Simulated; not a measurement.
NaMgAs: reading a single point

```xyz
6
Lattice="4.4511 0.0000 0.0000 0.0000 4.4511 0.0000 0.0000 0.0000 7.1851" Properties=species:S:1:pos:R:3 pbc="T T T"
As    1.1128    1.1128    1.5406
As    3.3384    3.3384    5.6446
Mg    3.3384    1.1128    0.0000
Mg    1.1128    3.3384    0.0000
Na    1.1128    1.1128    4.5301
Na    3.3384    3.3384    2.6550
```

The numbers come from plane-wave PAW DFT: PBE, no spin polarisation, 420 eV, 6×6×4 Γ-centred k points, gaussian occupations (width 0.0894 eV). Nothing was relaxed.

Charges: Bader charges in e: Na +0.81, Mg +1.51, As -2.31. In the mean Mg gives up most and As takes most.
Forces: The largest is on As1 (and as large on other atoms): 0.07 eV/Å, components (0.00, 0.00, 0.07). It makes 125° with the line to a nearest neighbour, Mg3 at 2.71 Å.
Electronic structure: The gap is 0.91 eV, direct at the points sampled.
Stress: The pressure is -0.3 GPa (compression positive), so with the atoms held at these fractions the cell is close to zero pressure.

Origin: a database entry at a rescaled volume.

Cost: the run behind this (6 atoms in its input) took 49 s of wall time on one thread (processor not recorded). The program was a development build.
